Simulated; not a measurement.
RbIO3, space group R3m, a convergence test of the k-point mesh

Computed with the program's Python interface.

Input file `rbio3.cif`:
```cif
data_RbIO3
_cell_length_a 4.519324
_cell_length_b 4.519324
_cell_length_c 4.519324
_cell_angle_alpha 89.71651
_cell_angle_beta 89.71651
_cell_angle_gamma 89.71651
_symmetry_space_group_name_H-M 'P 1'
_symmetry_Int_Tables_number 1
loop_
_symmetry_equiv_pos_as_xyz
'x, y, z'
loop_
_atom_site_label
_atom_site_type_symbol
_atom_site_fract_x
_atom_site_fract_y
_atom_site_fract_z
Rb1 Rb    0.515643    0.515643    0.515643
I2 I    0.001050    0.001050    0.001050
O3 O    0.036533    0.601942    0.036533
O4 O    0.036533    0.036533    0.601942
O5 O    0.601942    0.036533    0.036533
```

Run as a notebook:

**Cell 1**
```python
import dft as az
from ase.io import read
from tabulate import tabulate
```

**Cell 2**
```python
OCCUPATIONS = "fixed"
FUNCTIONAL = "PBEsol"
```

**Cell 3**
```python
atoms = read("rbio3.cif")
xtal = az.Crystal.from_ase(atoms)
```

**Cell 4**
```python
[site.symbol for site in xtal.resolved().sites]
```
Output:
```text
['Rb', 'I', 'O', 'O', 'O']
```

**Cell 5**
```python
base = xtal.calculation().occupations(OCCUPATIONS).functional(FUNCTIONAL)
```

**Cell 6**
```python
rows = []
for value in [(2, 2, 2), (4, 4, 4), (6, 6, 6)]:
    summary = base.kpoints(mesh=value).run().report
    rows.append((value, summary["free_energy_ev"] / len(summary["lattice"]["sites"]), summary["n_iterations"], summary["n_kpoints"]))
```
Output:
```text
DeckWarning: basis.ecutwfc = 420 eV, auto-derived from the records' recommended cutoffs: set by Rb (normal level)
```

**Cell 7**
```python
print(tabulate(rows, headers=["mesh", "F/atom (eV)", "iterations", "k-points"], floatfmt=".4f", tablefmt="github"))
```
Output:
```text
| mesh      |   F/atom (eV) |   iterations |   k-points |
|-----------|---------------|--------------|------------|
| (2, 2, 2) |    -2465.7560 |            7 |          4 |
| (4, 4, 4) |    -2465.8232 |            6 |         13 |
| (6, 6, 6) |    -2465.8245 |            6 |         32 |
```

**Cell 8**
```python
# the last row is the reference
for row in rows[:-1]:
    shift = 1000 * (row[1] - rows[-1][1])
    print(f"{row[0]}: {shift:+.2f} meV/atom" + ("  (within 2 meV)" if abs(shift) < 2 else ""))
```
Output:
```text
(2, 2, 2): +68.46 meV/atom
(4, 4, 4): +1.26 meV/atom  (within 2 meV)
```

From 4×4×4 on it stays within 2 meV an atom of the value at 6×6×6; the first row (2×2×2) is off by 68.5 meV and the last but one by 1.26 meV. That rests on few rows after larger swings, so the series isn't shown to be converged.

Notes:
- The structure comes from a database of computed cells and needn't be a stable or known phase.
- Warnings are shown shortened and without file and line.
- Shifts are counted from the finest mesh, which is itself no proven limit.
- Run time: 8.1 s on 1 thread of Intel(R) Xeon(R) Processor @ 2.30GHz, on a shared host, peak memory 0.58 GiB.
